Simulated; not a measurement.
The system is MnGaGe.

```
Ge Ga Mn
1.0
     3.94596    0.00000    0.00000
     0.00000    3.94596    0.00000
     0.00000    0.00000    5.91088
Ge Ga Mn
2 2 2
Direct
  0.50000 0.00000 0.71905
  0.00000 0.50000 0.28095
  0.50000 0.00000 0.29623
  0.00000 0.50000 0.70377
  0.50000 0.50000 0.00000
  0.00000 0.00000 0.00000
```

The cell is a database's computed one.

```yaml
Program: an electronic-structure code
Task: relaxation of cell and atoms
Functional: PBEsol
Potentials_or_basis: built-in PAW
Cutoff: "420 eV (not typed: the program's choice for these potentials)"
k_mesh: 7 × 7 × 5
Occupations: fermi-dirac, width 0.05 eV
Spin: collinear spin, ferromagnetic start
Starting_moments: "[0.0, 0.0, 0.0, 0.0, 4.0, 4.0] μB"
```

At the start: volume 15.34 Å³/atom.

Task: How do energy, volume and symmetry change on relaxing?

Result: It ends after 6 steps and the volume is 14.43 Å³/atom (-5.9 %); space group P4/nmm (No. 129, to 0.05 Å); moment 3.42 μB per cell.

The path:
| step | energy change (eV) | largest force (eV/Å) | volume (Å³) |
| --- | --- | --- | --- |
| 1 | 0.0000 | 0.3130 | 92.04 |
| 2 | -0.1140 | 0.2910 | 87.52 |
| 3 | -0.1330 | 0.0975 | 86.04 |
| 4 | -0.1351 | 0.0127 | 86.63 |
| 5 | -0.1352 | 0.0007 | 86.57 |
| 6 | -0.1337 | 0.0007 | 86.57 |

Final structure:
```
Ge Ga Mn
1.0
     3.87946    0.00000    0.00000
     0.00000    3.87946    0.00000
     0.00000    0.00000    5.75197
Ge Ga Mn
2 2 2
Direct
  0.50000 0.00000 0.72400
  0.00000 0.50000 0.27600
  0.50000 0.00000 0.29298
  0.00000 0.50000 0.70702
  0.50000 0.50000 0.00000
  0.00000 0.00000 0.00000
```

Caveat: the plane-wave basis is chosen anew once the cell has moved, so the energies of steps on either side of that aren't comparable; the PAW data sets come from PBE, with cores solved anew for the run's functional, which leaves a small shift of forces and pressure.

Timing: a run of the PBEsol cell relaxation behind this (6 atoms in its input) needed 1.8 min on one thread of Intel Xeon at 2.3 GHz, with a peak memory of 0.62 GiB. Launch command: `dft run input.yaml --threads 1 --pin off --max-ram 3584MiB --backend cpu --events-out ev --progress --plain --runs-dir out`. The host was shared, so the time is rough. The program was a development build.
